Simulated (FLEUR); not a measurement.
SmS under changes of volume

One of the cells (25.412 Å³/atom); the others are scaled copies at fixed shape and fractional positions:

```
Sm S
1.0
     0.00000    2.94000    2.94000
     2.94000    0.00000    2.94000
     2.94000    2.94000    0.00000
Sm S
1 1
Cartesian
  2.9400 2.9400 2.9400
  0.0000 0.0000 0.0000
```

- Program: FLEUR MaX-R8.1 (patched build s14)
- Functional: LDA (Moruzzi-Janak-Williams)
- Potentials or basis: all-electron
- Basis: FLAPW
- Kmax: 3.8 1/bohr
- k mesh: 8 × 8 × 8
- Occupations: fermi-dirac, width 0.05 eV
- Spin: collinear spin, ferromagnetic start
- Starting moments: [5.001, 0.0] μB

```csv
volume (Å³/atom),energy over the lowest point (meV/atom),moment (μB per cell)
23.887,0.00,5.88
24.396,15.25,5.89
25.412,54.49,5.92
26.429,102.82,5.94
26.937,?,?
```

Problem. What does the run at 26.937 Å³/atom give?

Solution. Energy over the lowest point 129.96 meV/atom; moment 5.95 μB per cell.

Worked out: A Birch-Murnaghan fit of order 2 (a polynomial in V^(-2/3)) to the other rows has no minimum within the range. It gives 129.88 meV/atom at 26.937 Å³/atom, against the run's 129.96. A straight line through the other rows of the moment, of slope 0.0243 μB per Å³/atom, extrapolates to 5.95 μB, against the run's 5.95.

Energies are extrapolated to zero smearing.

Caveats: the magnetic or orbital state may not be the lowest; the plane-wave cutoff is short for the semicore states, which can make moduli rough; without U or exact exchange the f levels are misplaced, which can close gaps and shift moments and volumes.

Cost: 5 timed runs behind this (inputs of 2 atoms) needed 41 to 48 s of wall time each (median 45 s), on one thread of Intel Xeon 6975P-C (Granite Rapids). Launch command: `inpgen -f crystal.txt -profile fastHighL; fleur`. The hosts were shared with other jobs.
